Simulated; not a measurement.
**MoS2 with an Mo vacancy: gradients before and after relaxing the atoms**

Start: a supercell of MoS2 (space group P6_3/mmc) built from a COD entry, with all atoms left at the host's positions.

```
Mo S
1.0
     9.50700    0.00000    0.00000
    -4.75350    8.23330    0.00000
     0.00000    0.00000   12.32400
Mo S
17 36
Direct
  0.11111 0.55556 0.25000
  0.11111 0.88889 0.25000
  0.44444 0.22222 0.25000
  0.44444 0.55556 0.25000
  0.44444 0.88889 0.25000
  0.77778 0.22222 0.25000
  0.77778 0.55556 0.25000
  0.77778 0.88889 0.25000
  0.22222 0.11111 0.75000
  0.22222 0.44444 0.75000
  0.22222 0.77778 0.75000
  0.55556 0.11111 0.75000
  0.55556 0.44444 0.75000
  0.55556 0.77778 0.75000
  0.88889 0.11111 0.75000
  0.88889 0.44444 0.75000
  0.88889 0.77778 0.75000
  0.11111 0.22222 0.62300
  0.11111 0.55556 0.62300
  0.11111 0.88889 0.62300
  0.44444 0.22222 0.62300
  0.44444 0.55556 0.62300
  0.44444 0.88889 0.62300
  0.77778 0.22222 0.62300
  0.77778 0.55556 0.62300
  0.77778 0.88889 0.62300
  0.22222 0.11111 0.12300
  0.22222 0.44444 0.12300
  0.22222 0.77778 0.12300
  0.55556 0.11111 0.12300
  0.55556 0.44444 0.12300
  0.55556 0.77778 0.12300
  0.88889 0.11111 0.12300
  0.88889 0.44444 0.12300
  0.88889 0.77778 0.12300
  0.11111 0.22222 0.87700
  0.11111 0.55556 0.87700
  0.11111 0.88889 0.87700
  0.44444 0.22222 0.87700
  0.44444 0.55556 0.87700
  0.44444 0.88889 0.87700
  0.77778 0.22222 0.87700
  0.77778 0.55556 0.87700
  0.77778 0.88889 0.87700
  0.22222 0.11111 0.37700
  0.22222 0.44444 0.37700
  0.22222 0.77778 0.37700
  0.55556 0.11111 0.37700
  0.55556 0.44444 0.37700
  0.55556 0.77778 0.37700
  0.88889 0.11111 0.37700
  0.88889 0.44444 0.37700
  0.88889 0.77778 0.37700
```

Atoms are numbered from 1 in the order listed; like atoms form one site, named after its first atom.

All values are calculated (DFT, PBE, plane waves and PAW, scalar-relativistic, collinear spin, 420 eV cutoff, Γ-centred 3×3×2 k-points, Fermi–Dirac smearing 0.01 eV, cell charge -3), not measured. Start moments as typed (μB): 0 0 0 0 0 0 0 0 0 0 0 0 0 0 0 0 0 0 0 0 0 0 0 0 0 0 0.5 0.5 0 0 0 0 0.5 0 0 0 0 0 0 0 0 0 0 0 0.5 0.5 0 0 0 0 0.5 0 0 by atom.

The largest force at the start is 0.75 eV/Å. Relaxing the ions at fixed cell moves them by 0.042 Å at most (atom 28, S) and 0.023 Å rms.

```tsv
site	atom	moved (Å)	first shell before	first shell after	V_zz before (10²¹ V/m²)	η before
Mo1	1	0.039	6 S at 2.41 Å	6 S at 2.37–2.41 Å	-8.66	0.33
Mo5	5	0.000	6 S at 2.41 Å	6 S at 2.40 Å	-6.67	0.00
Mo7	7	0.000	6 S at 2.41 Å	6 S at 2.41 Å	-7.01	0.00
Mo9	9	0.004	6 S at 2.41 Å	6 S at 2.41 Å	-7.98	0.01
Mo11	11	0.004	6 S at 2.41 Å	6 S at 2.41 Å	-7.45	0.03
Mo13	13	0.005	6 S at 2.41 Å	6 S at 2.41 Å	-7.46	0.01
S19	19	0.007	3 Mo at 2.41 Å	3 Mo at 2.41 Å	-5.19	0.01
S27	27	0.042	2 Mo at 2.41 Å, angle 82°	2 Mo at 2.37 Å, angle 82°	-8.57	0.27
S29	29	0.009	3 Mo at 2.41 Å	3 Mo at 2.39–2.40 Å	-4.13	0.06
S31	31	0.033	3 Mo at 2.41 Å	3 Mo at 2.41 Å	-4.69	0.37
```

(1) How do the gradients change?

Answers

(1) 

```csv
site,atom,V_zz after,η after,change of V_zz
Mo1,1,-8.82,0.45,-0.16
Mo5,5,-6.42,0.00,+0.25
Mo7,7,-7.29,0.00,-0.28
Mo9,9,-7.88,0.03,+0.10
Mo11,11,-7.34,0.04,+0.11
Mo13,13,-7.30,0.01,+0.16
S19,19,-5.08,0.02,+0.11
S27,27,-8.08,0.27,+0.49
S29,29,-4.08,0.20,+0.05
S31,31,-5.05,0.30,-0.36
```

The largest change of V_zz is on S27, from -8.57 to -8.08. In per cent, |V_zz| changes by -4 to +4 on Mo, -6 to +8 on S (all sites that start above 2). The table leaves out 3 of the 13 sites, with |V_zz| up to 5.27; their tensors move by 0.07 at most along any direction. The statements above cover all sites. The electronic state changes along with the positions (absolute moment from 0.6 to 0.0 μB), so the changes aren't those of geometry alone.

The defect repeats with the cell of 53 atoms, so it feels its images: sites between two images don't show the values beside a lone defect, and zeros or small values of η there can come from the images' arrangement. Mo and S carry a gradient in the pure host already, so the values there aren't the defect's effect alone. A uniform background compensates the cell's charge. The defect cell has no gap above 0.1 eV on its mesh, so the values can hang on the smearing and the k-mesh. Without spin–orbit coupling (the program notes it for Mo) the gradients can shift by some per cent, and by up to a factor of two as the program warns.
Before: The partly filled level is held symmetric here, which is probably an artefact: real centres of this kind distort or bind the carrier to one neighbour. The neighbours have not yet relaxed around the defect (largest force 0.75 eV/Å), and relaxing can change the values around it severalfold.
After: The relaxation keeps the symmetry of the vacancy's site, so distortions that break it, Jahn–Teller ones too, aren't explored. The start moments die out, and the run ends without spin.

Run times: of two timed runs behind this (inputs of 53 atoms), the shorter took 4.9 min of wall time and the longer 22 min, on 4 threads of Arm Neoverse V1. Launch command: `dft run input.yaml --threads 4 --pin off --max-ram 10240MiB --backend cpu --events-out ev --progress --plain --runs-dir out`. The machines were shared with other jobs. The program was a development build.
